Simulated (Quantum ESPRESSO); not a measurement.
## GaSe under changes of volume

One of the cells (26.845 Å³/atom); the others are scaled copies at fixed shape and fractional positions:

```xyz
4
Lattice="1.8871 1.0895 8.7047 -1.8871 1.0895 8.7047 0.0000 -2.1790 8.7047" Properties=species:S:1:pos:R:3 pbc="T T T"
Se    0.0000    0.0000   15.0411
Se    0.0000    0.0000   19.7859
Ga    0.0000    0.0000   24.9008
Ga    0.0000    0.0000    1.2225
```

Measurements of this composition are mostly on another form, of space group No. 187.

- Program: Quantum ESPRESSO 7.5
- Functional: LDA
- Potentials or basis: GBRV 1.5 LDA
- Cutoff: 762 eV
- Density cutoff: 6095 eV
- k mesh: 6 × 6 × 6
- Occupations: fermi-dirac, width 0.05 eV
- Spin: no spin polarisation

```csv
volume (Å³/atom),energy over the lowest point (meV/atom),pressure (GPa),gap on the mesh (eV)
25.235,?,?,?
25.772,0.00,0.0,1.27
26.308,1.72,-1.1,1.18
26.845,7.09,-2.1,1.10
27.382,15.68,-3.1,1.02
27.919,27.16,-3.9,0.95
28.456,41.21,-4.6,0.88
```

What does the run at 25.235 Å³/atom give?

Energy over the lowest point 2.36 meV/atom; pressure 1.3 GPa; gap on the mesh 1.37 eV.

Worked out: A Birch-Murnaghan fit of order 3 (a polynomial in V^(-2/3)) to the other rows has its minimum at 25.80 Å³/atom with B0 = V·E''(V) = 58 GPa and B' = 4.6 at fixed shape and positions, which overstates the stiffness. It gives 2.35 meV/atom at 25.235 Å³/atom, against the run's 2.36, and -dE/dV = 1.4 GPa, against 1.3. A straight line through the other rows of the gap, of slope -3.92 eV per unit of ln V (its deformation potential), extrapolates to 1.35 eV, against the run's 1.37.

Energies are extrapolated to zero smearing.

A mesh can miss the band edges. Spin-orbit coupling on Ga, Se is left out.

Timing: 7 timed runs behind this (LDA single point; inputs of 4 atoms) took 3.9 to 6.1 min of wall time each (median 5.7 min), on 2 MPI ranks of Arm Neoverse V2. Launch command: `OMP_NUM_THREADS=1 mpirun -n 2 pw.x -nk 2 -in pw.in > pw.out`. The hosts were shared with other jobs.
